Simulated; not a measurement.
## TaP under changes of volume

One of the cells (15.756 Å³/atom); the others are scaled copies at fixed shape and fractional positions:

```xyz
4
Lattice="-1.6625 1.6625 5.7007 1.6625 -1.6625 5.7007 1.6625 1.6625 -5.7007" Properties=species:S:1:pos:R:3 pbc="T T T"
Ta    0.0000    0.0000    8.5463
Ta    1.6625    0.0000    5.6960
P     0.0000    0.0000    1.8974
P     0.0000    1.6625    4.7477
```

The cell is a database's computed one.

```yaml
Program: an electronic-structure code
Functional: PBE
Potentials_or_basis: built-in PAW
Cutoff: "420 eV (not typed: the program's choice for these potentials)"
k_mesh: 11 × 11 × 11
Occupations: fermi-dirac, width 0.05 eV
Spin: no spin polarisation
```

```csv
volume (Å³/atom),energy over the lowest point (meV/atom),pressure (GPa),largest force (eV/Å)
14.811,52.16,16.8,0.039
15.126,24.75,11.2,0.029
15.441,7.71,6.2,0.020
15.756,0.00,1.7,0.012
16.071,?,?,?
16.386,8.98,-6.0,0.002
16.702,24.08,-9.3,0.008
```

Problem. What does the run at 16.071 Å³/atom give?

Solution. Energy over the lowest point 0.70 meV/atom; pressure -2.3 GPa; largest force 0.005 eV/Å.

Worked out: A Birch-Murnaghan fit of order 3 (a polynomial in V^(-2/3)) to the other rows has its minimum at 15.88 Å³/atom with B0 = V·E''(V) = 206 GPa and B' = 4.3 at fixed shape and positions, which overstates the stiffness. It gives 0.71 meV/atom at 16.071 Å³/atom, against the run's 0.70, and -dE/dV = -2.3 GPa, against -2.3.

Energies are extrapolated to zero smearing.

Time and hardware: 7 timed runs behind this (PBE single point; inputs of 4 atoms) needed 7.8 to 14 s of wall time each (median 9 s), on one thread of Intel Xeon at 2.3 GHz. Launch command: `dft run input.yaml --threads 1 --pin off --max-ram 3584MiB --backend cpu --events-out ev --progress --plain --runs-dir out`. The hosts were shared, so the times are rough. The program was a development build.
